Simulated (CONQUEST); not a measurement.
# SnS2 (Berndtite-2T) (P-3m1) in CONQUEST: a series of runs

The runs below take SnS2 (Berndtite-2T) through single point, with PBE.

All numbers are computed with CONQUEST 1.3; they aren't measurements. Logs are shortened: lines on timing, memory, paths and dates and some standing lists are left out, and cuts for length are marked.

## Step 1: The crystal as given

It takes space group P-3m1 (No. 164, trigonal). The conventional cell has a = 3.639 Å, b = 3.639 Å, c = 5.868 Å, α = 90.00°, β = 90.00°, γ = 120.00°. Around Sn (site symmetry -3m) lie 6 S at 2.56 Å. Around S (site symmetry 3m) lie 3 Sn at 2.56 Å.

## Step 2: Single point, PBE

File Conquest_input:

```
IO.Title SnS2
IO.Coordinates coords.dat
IO.FractionalAtomicCoords T
IO.Iprint 2
IO.Iprint_init 1
General.NumberOfSpecies 2
General.PseudopotentialType hamann
AtomMove.TypeOfRun static
AtomMove.FullStress T
Grid.GridCutoff 120
DM.SolutionMethod diagon
Diag.MPMesh T
Diag.GammaCentred T
Diag.MPMeshX 7
Diag.MPMeshY 5
Diag.MPMeshZ 4
Diag.kT 0.00183747
minE.SCTolerance 1e-6
SC.MaxIters 100
IO.AtomChargeOutput T
%block ChemicalSpeciesLabel
1 118.710 Sn
2 32.070 S
%endblock
```

File coords.dat:

```
    6.8767133675     0.0000000000     0.0000000000
    0.0000000000    11.0889128993     0.0000000000
    0.0000000000     0.0000000000    11.9108169421
6
  0.0000000000   0.0000000000   0.0000000000 1 T T T
  0.5000000000   0.0000000000   0.5000000000 1 T T T
  0.0000000000   0.7500000000   0.3333333330 2 T T T
  0.5000000000   0.7500000000   0.8333333330 2 T T T
  0.0000000000   0.2500000000   0.6666666670 2 T T T
  0.5000000000   0.2500000000   0.1666666670 2 T T T
```

Potentials or basis: PseudoDojo NC PBE, SZ, grid cutoff 120 Ha.

On the command line:

```bash
$ Conquest
```

Standard output:

```text
Simulation cell dimensions:     6.8767 a0 x    11.0889 a0 x    11.9108 a0

      Atomic coordinates (a0)
         Atom         X         Y         Z  Species
            1    0.0000    0.0000    0.0000        1
            2    3.4384    0.0000    5.9554        1
            3    0.0000    8.3167    3.9703        2
            4    3.4384    8.3167    9.9257        2
            5    0.0000    2.7722    7.9405        2
            6    3.4384    2.7722    1.9851        2

         Monkhorst-Pack mesh:   7 x   5 x   4 gamma-centred
        This calculation includes non-local pseudopotentials,
         with a maximum core radius of      7.58370955

    Job title: SnS2
    Job to be run: static calculation

    Ground state search:
      Support functions represented with PAO basis
      1:1 PAO to SF mapping
      Non-spin-polarised electrons
      Solving for the K matrix using diagonalisation
      Using Fermi-Dirac smearing

    Integration grid size:     36 x   60 x   60

    Integration grid spacing:  0.191 a0 x 0.185 a0 x 0.199 a0

    Number of species:  2
    --------------------------------------------------------
    |   #  mass (au)  Charge (e)  SF Rad (a0)  NSF  Label  |
    --------------------------------------------------------
    |   1    118.710      14.000        7.941    9  Sn     |
    |   2     32.070       6.000        6.352    4  S      |
    --------------------------------------------------------
          SCF tolerance:                 0.00000100
          SCF iterations:               100

    The functional used will be GGA PBE96

           radial cut-off to be used is taken to be max PAO cut-off radius for this species:    7.583710

           greatest ang. mom. for making density from PAOs:  2

           radial cut-off to be used is taken to be max PAO cut-off radius for this species:    6.083497

           greatest ang. mom. for making density from PAOs:  1
    Minimum blocs/proc is     2025. Maximum blocs/proc is     2025
    set_atom_dens: In set_atomic_density, electrons :      52.000000000000
 matrix_size & matrix_size_padH =           34          34

    Screened ion int: energy:    -150.930458560408 Ha

    new_SC_potl: Starting.  Tolerance:  0.10000E-05

    PulayMixSC: Starting Pulay mixing, A_up =  0.500 A_dn =  0.500
    PulayMixSC: Spin non-polarised calculation.
          Harris-Foulkes Energy            :      -201.693396972934579 Ha
          (TS=0 as O(N) or entropic contribution is negligible)
          DFT Total Energy                 :      -201.398907720437990 Ha
          Total number of electrons        :        52.000000000001343
    PulayMixSC: Pulay iteration     1 residual:              0.28354E-02
          Harris-Foulkes Energy            :      -201.572093030800289 Ha
          (TS=0 as O(N) or entropic contribution is negligible)
          DFT Total Energy                 :      -201.557520872030778 Ha
          Total number of electrons        :        52.000016575612797
    PulayMixSC: Pulay iteration     2 residual:              0.91682E-03
          Harris-Foulkes Energy            :      -201.565823691344008 Ha
          (TS=0 as O(N) or entropic contribution is negligible)
          DFT Total Energy                 :      -201.565292902486220 Ha
          Total number of electrons        :        52.000021887174142
    PulayMixSC: Pulay iteration     3 residual:              0.31128E-03
          Harris-Foulkes Energy            :      -201.565376700179996 Ha
          (TS=0 as O(N) or entropic contribution is negligible)
          DFT Total Energy                 :      -201.565364107595286 Ha
          Total number of electrons        :        52.000029696879757
    PulayMixSC: Pulay iteration     4 residual:              0.21522E-04
          Harris-Foulkes Energy            :      -201.565371924951876 Ha
          (TS=0 as O(N) or entropic contribution is negligible)
          DFT Total Energy                 :      -201.565365010595940 Ha
          Total number of electrons        :        52.000029756558732
    PulayMixSC: Pulay iteration     5 residual:              0.15981E-04
          Harris-Foulkes Energy            :      -201.565368747646829 Ha
          (TS=0 as O(N) or entropic contribution is negligible)
          DFT Total Energy                 :      -201.565368743355151 Ha
          Total number of electrons        :        52.000030074694109
    PulayMixSC: Pulay iteration     6 residual:              0.74756E-06
    PulayMixSC: Reached SCF tolerance of  0.74756E-06 after      6 iterations
      | Number of electrons      =        52.000030
      |* band energy as 2Tr[K.H] =       -33.154498282177947 Ha
      |  screened ion-ion energy =      -150.930458560408113 Ha
      |  Ha correction           =         1.982789258676559 Ha
      |  XC correction           =       -19.463226123705798 Ha
      |* Harris-Foulkes energy   =      -201.565368747646829 Ha
      |* DFT total energy        =      -201.565368743355151 Ha
      |  estimated accuracy      =        -0.000000004291678 Ha

    force: Forces on atoms (Ha/a0)
    force:  Atom   X              Y              Z
    force:     1   0.0000000000  -0.0000000000  -0.0000000000
    force:     2   0.0000000000   0.0000000000  -0.0000000000
    force:     3   0.0000000000  -0.0419788057   0.0001481486
    force:     4   0.0000000000  -0.0419788057   0.0001481486
    force:     5   0.0000000000   0.0419788057  -0.0001481486
    force:     6   0.0000000000   0.0419788057  -0.0001481486

    force: Maximum force :        0.04197881(Ha/a0) on atom         4 in y direction
    force: Force Residual:        0.03427576 Ha/a0
    force: Total stress:        -20.28153364     0.00000000     0.00000000 GPa
                             0.00000000   -14.73228685     0.06913091
                             0.00000000     0.06913089   -20.42748429
    force: Average pressure:     18.48043493 GPa

    force: Finished force
    get_E_and_F: Change in energy during last step of electronic optimisation:  0.31773E-05

    BIBLIOGRAPHY: Please consider citing the following references in the conquest.bib file

    CONQUEST:         Bowler2002pt, Miyazaki2004, Nakata2020
    Basis:            Bowler2019
    DM:               Bowler:2006xr
    Pseudopotentials: Hamann2013, Bowler2019
    XC functional:    Perdew1996
```

It took 8.4 s on 1 thread of AMD EPYC 9R45 (Zen 5), shared host; peak memory 0.34 GiB.

Results:

```yaml
Free_energy: -5484.8731 eV
Pressure: 18.5 GPa
Largest_force: 2.159 eV/Å
Band_gap_on_the_k_mesh: 1.22 eV
Mulliken_charges: Sn +0.60; S -0.30 e
```

Forces in eV/Å, atoms in the order of the input:
```
Sn   0.000  0.000  0.000
Sn   0.000  0.000  0.000
S    0.000 -2.159  0.008
S    0.000 -2.159  0.008
S    0.000  2.159 -0.008
S    0.000  2.159 -0.008
```

Caveat: the atomic basis is small; Mulliken charges move with the basis; so large a pressure means that the cell lies far from this level's equilibrium, or that cutoff or potentials fall short; spin-orbit coupling is left out, which moves the levels of the heavy elements; an odd mesh through Γ misses points on the zone boundary, where band edges often lie; this functional lacks dispersion, which binds the layers, so the pressure and a relaxed spacing across them are unreliable; the basis of atomic orbitals isn't converged, which shifts pressures, moduli and gaps; forces of over 1 eV/Å show positions far from the minimum, so gaps and moduli don't describe the material at rest.

## Step 3: Single point, PBE (atoms moved at random, drawn with an rms of 0.05 Å)

Conquest_input is that of step 2.

File coords.dat:

```
    6.8767133675     0.0000000000     0.0000000000
    0.0000000000    11.0889128993     0.0000000000
    0.0000000000     0.0000000000    11.9108169421
6
  0.4934460000   0.0045100000   0.4950780000 1 T T T
  0.9934460000   0.0045100000   0.9950780000 1 T T T
  0.0023945000   0.7489740000   0.3301575000 2 T T T
  0.5023945000   0.7489740000   0.8301575000 2 T T T
  0.4996780000   0.2445990000   0.1680670000 2 T T T
  0.9996780000   0.2445990000   0.6680670000 2 T T T
```

Potentials or basis: PseudoDojo NC PBE, DZP, grid cutoff 120 Ha.

On the command line:

```bash
$ Conquest
```

Wall time 34 s (1 thread of AMD EPYC 9R45 (Zen 5), shared host); peak memory 0.76 GiB.

Results (log left out):

- Free energy: -5490.5215 eV
- Pressure: 6.4 GPa
- Largest force: 1.118 eV/Å
- Band gap on the k mesh: 1.38 eV
- Mulliken charges: Sn +0.86; S -0.41, -0.45 e

Forces on the atoms (eV/Å):
```
Sn   0.209 -0.889  0.237
Sn   0.209 -0.889  0.237
S   -0.115 -0.209 -0.018
S   -0.115 -0.209 -0.018
S   -0.084  1.092 -0.222
S   -0.084  1.092 -0.222
```

Stress tensor (GPa, compression positive):
```
 6.43  0.12 -0.05
 0.12  5.95 -0.58
-0.05 -0.58  6.91
```

Caveat: Mulliken charges move with the basis; spin-orbit coupling is left out, which moves the levels of the heavy elements; an odd mesh through Γ misses points on the zone boundary, where band edges often lie; the basis of atomic orbitals isn't converged, which shifts pressures, moduli and gaps.

## Step 4: Single point, PBE (atoms moved at random, drawn with an rms of 0.05 Å)

Conquest_input is that of step 3.

coords.dat is that of step 3.

Potentials or basis: PseudoDojo NC PBE, DZ, grid cutoff 120 Ha.

On the command line:

```bash
$ Conquest
```

Run time: 18 s. Hardware: 1 thread of AMD EPYC 9R45 (Zen 5), shared host; peak memory 0.52 GiB.

Results (log left out):

| Quantity | Value |
| --- | --- |
| Free energy | -5486.9005 eV |
| Pressure | 12.9 GPa |
| Largest force | 2.140 eV/Å |
| Band gap on the k mesh | 1.40 eV |
| Mulliken charges | Sn +0.38; S -0.17, -0.21 e |

Forces on the atoms (eV/Å):
```
Sn   0.253 -0.830  0.270
Sn   0.253 -0.830  0.270
S   -0.134 -1.304 -0.018
S   -0.134 -1.304 -0.018
S   -0.097  2.123 -0.256
S   -0.097  2.123 -0.256
```

Stress tensor (GPa, compression positive):
```
13.24  0.18 -0.01
 0.18 11.48 -0.69
-0.01 -0.69 14.06
```

Caveat: the atomic basis is small; Mulliken charges move with the basis; spin-orbit coupling is left out, which moves the levels of the heavy elements; an odd mesh through Γ misses points on the zone boundary, where band edges often lie; the basis of atomic orbitals isn't converged, which shifts pressures, moduli and gaps.

## Step 5: Single point, PBE (atoms moved at random, drawn with an rms of 0.05 Å)

Conquest_input is that of step 4.

coords.dat is that of step 4.

Potentials or basis: PseudoDojo NC PBE, SZP, grid cutoff 120 Ha.

On the command line:

```bash
$ Conquest
```

Standard output:

```text
Simulation cell dimensions:     6.8767 a0 x    11.0889 a0 x    11.9108 a0

      Atomic coordinates (a0)
         Atom         X         Y         Z  Species
            1    3.3933    0.0500    5.8968        1
            2    6.8316    0.0500   11.8522        1
            3    0.0165    8.3053    3.9324        2
            4    3.4548    8.3053    9.8879        2
            5    3.4361    2.7123    2.0018        2
            6    6.8745    2.7123    7.9572        2

         Monkhorst-Pack mesh:   7 x   5 x   4 gamma-centred
        This calculation includes non-local pseudopotentials,
         with a maximum core radius of      7.58370955

    Job title: SnS2
    Job to be run: static calculation

    Ground state search:
      Support functions represented with PAO basis
      1:1 PAO to SF mapping
      Non-spin-polarised electrons
      Solving for the K matrix using diagonalisation
      Using Fermi-Dirac smearing

    Integration grid size:     36 x   60 x   60

    Integration grid spacing:  0.191 a0 x 0.185 a0 x 0.199 a0

    Number of species:  2
    --------------------------------------------------------
    |   #  mass (au)  Charge (e)  SF Rad (a0)  NSF  Label  |
    --------------------------------------------------------
    |   1    118.710      14.000        7.941   14  Sn     |
    |   2     32.070       6.000        6.352    9  S      |
[... 38 lines left out ...]
          Harris-Foulkes Energy            :      -201.736172748932830 Ha
          (TS=0 as O(N) or entropic contribution is negligible)
[... 8 lines left out ...]
          Harris-Foulkes Energy            :      -201.736087689827883 Ha
          (TS=0 as O(N) or entropic contribution is negligible)
          DFT Total Energy                 :      -201.736086346469335 Ha
          Total number of electrons        :        52.000044124810728
    PulayMixSC: Pulay iteration     6 residual:              0.10687E-04
          Harris-Foulkes Energy            :      -201.736087034800192 Ha
          (TS=0 as O(N) or entropic contribution is negligible)
          DFT Total Energy                 :      -201.736087013867234 Ha
          Total number of electrons        :        52.000044127399903
    PulayMixSC: Pulay iteration     7 residual:              0.16439E-05
          Harris-Foulkes Energy            :      -201.736087024537227 Ha
          (TS=0 as O(N) or entropic contribution is negligible)
          DFT Total Energy                 :      -201.736087023715356 Ha
          Total number of electrons        :        52.000044141361101
    PulayMixSC: Pulay iteration     8 residual:              0.30547E-06
    PulayMixSC: Reached SCF tolerance of  0.30547E-06 after      8 iterations
      | Number of electrons      =        52.000044
      |* band energy as 2Tr[K.H] =       -33.013077681075231 Ha
      |  screened ion-ion energy =      -150.897148243412516 Ha
      |  Ha correction           =         1.651152026405258 Ha
      |  XC correction           =       -19.477018000799756 Ha
      |* Harris-Foulkes energy   =      -201.736087024537227 Ha
      |* DFT total energy        =      -201.736087023715356 Ha
      |  estimated accuracy      =        -0.000000000821871 Ha

    force: Forces on atoms (Ha/a0)
    force:  Atom   X              Y              Z
    force:     1   0.0048665706  -0.0195873398   0.0056559705
    force:     2   0.0048665706  -0.0195873398   0.0056559705
    force:     3  -0.0028020518  -0.0124386031  -0.0005723899
    force:     4  -0.0028020518  -0.0124386031  -0.0005723899
    force:     5  -0.0020908295   0.0318687588  -0.0051479745
    force:     6  -0.0020908295   0.0318687588  -0.0051479745

    force: Maximum force :        0.03186876(Ha/a0) on atom         5 in y direction
    force: Force Residual:        0.02344303 Ha/a0
    force: Total stress:         -8.08118210    -0.14813741     0.04851488 GPa
                            -0.14813741    -8.72189298     0.67110849
                             0.04851488     0.67110849    -8.77767376
    force: Average pressure:      8.52691628 GPa

    force: Finished force
    get_E_and_F: Change in energy during last step of electronic optimisation:  0.10263E-07

    BIBLIOGRAPHY: Please consider citing the following references in the conquest.bib file

    CONQUEST:         Bowler2002pt, Miyazaki2004, Nakata2020
    Basis:            Bowler2019
    DM:               Bowler:2006xr
    Pseudopotentials: Hamann2013, Bowler2019
    XC functional:    Perdew1996
```

Run time: 21 s. Hardware: 1 thread of AMD EPYC 9R45 (Zen 5), shared host; peak memory 0.57 GiB.

Results:

```
Free energy            : -5489.5186 eV
Pressure               : 8.5 GPa
Largest force          : 1.663 eV/Å
Band gap on the k mesh : 1.30 eV
Mulliken charges       : Sn +0.67; S -0.33, -0.34 e
```

Forces in eV/Å, atoms in the order of the input:
```
Sn   0.250 -1.007  0.291
Sn   0.250 -1.007  0.291
S   -0.144 -0.640 -0.029
S   -0.144 -0.640 -0.029
S   -0.108  1.639 -0.265
S   -0.108  1.639 -0.265
```

Levels at points of the mesh, in eV from the valence-band top:
| k point | band 22 | band 23 | band 24 | band 25 | band 26 | band 27 | band 28 | band 29 | band 30 | band 31 |
| --- | --- | --- | --- | --- | --- | --- | --- | --- | --- | --- |
| (0.00, 0.00, 0.00) | -0.89 | -0.52 | -0.48 | -0.42 | 0.00 | 1.50 | 2.01 | 4.05 | 4.89 | 5.21 |
| (0.00, 0.00, 0.50) | -2.14 | -0.31 | -0.31 | -0.24 | -0.24 | 2.51 | 2.51 | 5.09 | 5.09 | 6.07 |

Caveat: the atomic basis is small; Mulliken charges move with the basis; the box holds several primitive cells, so bands are folded and the points are those of the box's own zone; spin-orbit coupling is left out, which moves the levels of the heavy elements; an odd mesh through Γ misses points on the zone boundary, where band edges often lie; the basis of atomic orbitals isn't converged, which shifts pressures, moduli and gaps.

## Step 6: Single point, PBE (atoms moved at random, drawn with an rms of 0.05 Å)

Conquest_input is that of step 5.

coords.dat is that of step 5.

Potentials or basis: PseudoDojo NC PBE, SZ, grid cutoff 120 Ha.

On the command line:

```bash
$ Conquest
```

It took 8.8 s on 1 thread of AMD EPYC 9R45 (Zen 5), shared host; peak memory 0.34 GiB.

It converged, with:

* Free energy: -5484.6869 eV
* Pressure: 19.5 GPa
* Largest force: 2.906 eV/Å
* Band gap on the k mesh: 1.23 eV
* Mulliken charges: Sn +0.61; S -0.30, -0.31 e

Forces on the atoms (eV/Å):
```
Sn   0.339 -1.023  0.375
Sn   0.339 -1.023  0.375
S   -0.193 -1.869 -0.036
S   -0.193 -1.869 -0.036
S   -0.138  2.882 -0.344
S   -0.138  2.882 -0.344
```

Stress tensor (GPa, compression positive):
```
20.73  0.24  0.01
 0.24 15.78 -0.91
 0.01 -0.91 21.96
```

Levels at points of the mesh, in eV from the valence-band top:
| k point | band 24 | band 25 | band 26 | band 27 | band 28 | band 29 |
| --- | --- | --- | --- | --- | --- | --- |
| (0.00, 0.00, 0.00) | -0.75 | -0.68 | 0.00 | 1.23 | 1.89 | 4.22 |
| (0.00, 0.00, 0.50) | -0.59 | -0.22 | -0.22 | 2.37 | 2.37 | 4.87 |

Caveat: the atomic basis is small; Mulliken charges move with the basis; the box holds several primitive cells, so bands are folded and the points are those of the box's own zone; spin-orbit coupling is left out, which moves the levels of the heavy elements; an odd mesh through Γ misses points on the zone boundary, where band edges often lie; the basis of atomic orbitals isn't converged, which shifts pressures, moduli and gaps.

## Step 7: The runs side by side

| potentials or basis | cell | gap on the mesh (eV) | pressure (GPa) | largest force (eV/Å) |
| --- | --- | --- | --- | --- |
| PseudoDojo NC PBE, SZ, grid cutoff 120 Ha | as given | 1.22 | 18.5 | 2.16 |
| PseudoDojo NC PBE, DZP, grid cutoff 120 Ha | atoms moved at random, drawn with an rms of 0.05 Å | 1.38 | 6.4 | 1.12 |
| PseudoDojo NC PBE, DZ, grid cutoff 120 Ha | atoms moved at random, drawn with an rms of 0.05 Å | 1.40 | 12.9 | 2.14 |
| PseudoDojo NC PBE, SZP, grid cutoff 120 Ha | atoms moved at random, drawn with an rms of 0.05 Å | 1.30 | 8.5 | 1.66 |
| PseudoDojo NC PBE, SZ, grid cutoff 120 Ha | atoms moved at random, drawn with an rms of 0.05 Å | 1.23 | 19.5 | 2.91 |

Alike in all rows: task single point; level PBE; no spin polarisation; k mesh 7 × 5 × 4; smearing fermi-dirac 0.05 eV.

Caveats: spin-orbit coupling is left out, which moves the levels of the heavy elements; an odd mesh through Γ misses points on the zone boundary, where band edges often lie; the basis of atomic orbitals isn't converged, which shifts pressures, moduli and gaps; the atomic basis is small (some runs); the box holds several primitive cells, so bands are folded and the points are those of the box's own zone (some runs); so large a pressure means that the cell lies far from this level's equilibrium, or that cutoff or potentials fall short (some runs); this functional lacks dispersion, which binds the layers, so the pressure and a relaxed spacing across them are unreliable (some runs).

Total energies depend on the potentials used, so only differences within one code and one set of settings carry meaning.
